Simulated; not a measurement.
## Relaxing AlCu

Method: DFT PBE, scalar-relativistic, plane waves, PAW.

The start is a database structure of AlCu, space group P-1 (No. 2).

Input of the last, converged step (default PAW datasets):

```yaml
crystal:
  lattice:
    - [6.0551334977, -2.0347499938, 0.0]
    - [6.0551334977, 2.0347499938, 0.0]
    - [-3.9525271799, 0.0, 5.7150876364]
  atoms:
    - { symbol: Al, position: [0.5, 0.5, 0.5] }
    - { symbol: Al, position: [0.8455519575, 0.8455519575, 0.1496036457] }
    - { symbol: Al, position: [0.1544480425, 0.1544480425, 0.8503963543] }
    - { symbol: Al, position: [0.6215721689, 0.6215721689, 0.2397642478] }
    - { symbol: Al, position: [0.3784278311, 0.3784278311, 0.7602357522] }
    - { symbol: Cu, position: [0.0, 0.0, 0.0] }
    - { symbol: Cu, position: [0.7415725017, 0.7415725017, 0.7252149403] }
    - { symbol: Cu, position: [0.2584274983, 0.2584274983, 0.2747850597] }
    - { symbol: Cu, position: [0.8905675834, 0.8905675834, 0.5536604998] }
    - { symbol: Cu, position: [0.1094324166, 0.1094324166, 0.4463395002] }
basis:
  ecutwfc: 420
kpoints:
  mp_grid: { grid: [10, 10, 8] }
hamiltonian:
  xc: pbe
scf:
  occupations: { method: gaussian, width: 0.1 }
output:
  forces: true
  stress: true
  eigenvalues: true
relax:
  adjacent_minimum: "off"
  f_tol: 0.01
  max_steps: 80
  cell: { stress_tol: 0.05 }
```

Launched as:

```bash
dft run input.yaml --threads 4 --pin off --max-ram 8192MiB --backend cpu --events-out ev --progress --plain --runs-dir out
```

The run took 2.6 min on 4 threads of Intel(R) Xeon(R) Platinum 8259CL CPU @ 2.50GHz (Skylake/Cascade Lake), with other jobs on the host, peak memory 1.7 GiB.

End of the output:

```
SCF converged after 6 iterations
Free energy (F): -35815.590388 eV
Harris-Foulkes:  -35815.590388 eV  (|F-HF|=7.28e-12)
Internal energy: -35815.580580 eV  (E = F + TS)
E sigma→0 (E₀):  -35815.585484 eV
Entropy (-TS):   -0.009808 eV (-0.981 meV/atom)
Fermi energy:    11.922877 eV
--- Per-component energies (eV) ---
  E_band       = -2249.817507
  E_kinetic    = 1614.997690
  E_local      = -28359.985678  (includes V_loc(G=0)·N_el)
  E_nonlocal   = 1979.636976
  E_hartree    = 12745.869771
  E_xc         = -650.715042
  E_vxc        = -728.479983  (∫ρ·V_xc dr)
  E_paw        = -10634.698149  (= ΣΔE_a)
  E_vpaw       = -2247.727316  (= ΣTr[D̂ρ^β])
  E_aug_tail   = 0.001387  (compensation charges beyond the density's cutoff)
  E_ewald      = -12510.687536
  E_smearing   = -0.009808  (= −TS)
  E_closure    =  0.000000  (closes the sum)
  Σ components = -35815.590388   (vs F -35815.590388, Δ=0.00e0)
--- Forces (eV/Å), atoms counted from 1 ---
  atom   1  Al     0.00000000     0.00000000     0.00000000
  atom   2  Al    -0.00233742     0.00000000     0.00010250
  atom   3  Al     0.00233742     0.00000000    -0.00010250
  atom   4  Al     0.00419798     0.00000000     0.00165173
  atom   5  Al    -0.00419798     0.00000000    -0.00165173
  atom   6  Cu     0.00000000     0.00000000     0.00000000
  atom   7  Cu     0.00317767     0.00000000     0.00023450
  atom   8  Cu    -0.00317767     0.00000000    -0.00023450
  atom   9  Cu     0.00239791     0.00000000    -0.00148447
  atom  10  Cu    -0.00239791     0.00000000     0.00148447
  max |Σ_I F_I| component: 8.67e-19 eV/Å
--- Stress (GPa, compression-positive) ---
        0.006997       0.000000       0.005317
        0.000000       0.004901       0.000000
        0.005317       0.000000       0.008752
  P = ⅓ Tr σ = 0.0069 GPa (0.069 kbar)
--- Relaxed structure (3 steps of the walk, 3 accepted, 1 SCFs on fresh bases) ---
  F+E_penalty+E_count = -35815.59038815 eV   max|allowed force component| = 4.198e-3 eV/Å   (the final SCF, on the basis selected at the relaxed cell)
  cell:  # Å, volume = 141.0766 Å³
    - [6.048717, -2.049985, -0.013473]
    - [6.048717, 2.049985, -0.013473]
    - [-3.961055, 0.0, 5.697500]
  atoms:
    - { symbol: Al, position: [0.5, 0.5, 0.500000] }
    - { symbol: Al, position: [0.844546, 0.844546, 0.149798] }
    - { symbol: Al, position: [0.155454, 0.155454, 0.850202] }
    - { symbol: Al, position: [0.621479, 0.621479, 0.238883] }
    - { symbol: Al, position: [0.378521, 0.378521, 0.761117] }
    - { symbol: Cu, position: [0.000000, 0.000000, 0.000000] }
    - { symbol: Cu, position: [0.742028, 0.742028, 0.725358] }
    - { symbol: Cu, position: [0.257972, 0.257972, 0.274642] }
    - { symbol: Cu, position: [0.890486, 0.890486, 0.553666] }
    - { symbol: Cu, position: [0.109514, 0.109514, 0.446334] }
```

Total energies depend on the potentials used, so only differences within one code and one set of settings carry meaning.

The result has space group C2/m (No. 12). Al on Wyckoff site d (1 atom of the primitive cell) has 2 Cu at 2.40 Å, 4 Cu at 2.58 Å and 6 Al at 2.90–2.91 Å; Al on Wyckoff site i (2 atoms of the primitive cell) has 6 Cu at 2.46–2.66 Å, 4 Al at 2.88–2.90 Å and 1 Al at 3.09 Å; around Al on Wyckoff site i (2 atoms of the primitive cell) lie 8 Cu at 2.51–2.81 Å, 2 Al at 2.91 Å and 1 Al at 3.09 Å; around Cu on Wyckoff site a (1 atom of the primitive cell) lie 6 Al at 2.51–2.62 Å and 4 Cu at 2.56–2.58 Å.

Against the elements it lies at -0.22 eV/atom. Energies over the elements count from the elements' standard structures at the same level, with no empirical corrections.

The k mesh leaves about 4 meV/atom of noise in metals.

Symmetry constrained the relaxation, so the result can be a saddle point.